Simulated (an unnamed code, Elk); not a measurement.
## Deep levels in ScCu

```
Sc Cu
1.0
     3.25600    0.00000    0.00000
     0.00000    3.25600    0.00000
     0.00000    0.00000    3.25600
Sc Cu
1 1
Direct
  0.50000 0.50000 0.50000
  0.00000 0.00000 0.00000
```

Atoms are numbered in the order listed.

The cell is COD entry 1523972, as deposited and not checked against the literature; nothing was relaxed.

These are results of Elk 11.2.3 with local patches, DFT, PBE, all-electron APW+lo, Dirac cores, scalar-relativistic bands, not measurements.

The runs use a Γ-centred 9×9×9 k mesh, Fermi–Dirac smearing of 0.0816 eV, R·Kmax = 8 on the mean sphere radius, lmax = 10, no spin polarisation; the unnamed code's LAPW agrees with Elk's plain run of this crystal in finding no gap (where the two part, Elk's levels and gaps are left out).

Levels are Kohn–Sham eigenvalues in eV below the Fermi level. Cores are solved by the Dirac equation on point nuclei, without Breit or QED terms; the bands are scalar-relativistic. These are initial-state values: measured binding energies are usually larger (except deep s levels of the heaviest atoms), while splittings and shifts carry over better.

Sc1 (sphere radius 2.40 bohr, 19.11 e inside): 1s 4391.1, 2s 468.85, 2p1/2 385.87, 2p3/2 381.23
Cu2 (sphere radius 2.40 bohr, 28.23 e inside): 1s 8847.3, 2s 1060.85, 2p1/2 929.10, 2p3/2 908.61, 3s 112.92

**Question.** What are the spin–orbit splittings of the core shells of Sc1?

**Answer.** 2p 4.6 eV.

Shifts from these values (positive: deeper below the Fermi level) under changes of the run:

```tsv
change	Sc1 1s (eV)	Sc1 2p3/2 (eV)	Cu2 1s (eV)	Cu2 3s (eV)
functional LDA	-12.26	-0.40	-18.03	-0.83
volume scaled by 1.05	+0.19	+0.19	-0.09	-0.11
functional PBEsol	-5.70	-0.34	-8.19	-0.32
volume scaled by 0.95	-0.21	-0.21	+0.10	+0.12
```

Wall times with 2 atoms in the input: unnamed code, 19 s, on one thread of Arm Neoverse V1 (where recorded). The times give a sense of scale. Some hosts were shared with other jobs. The unnamed code was a development build.
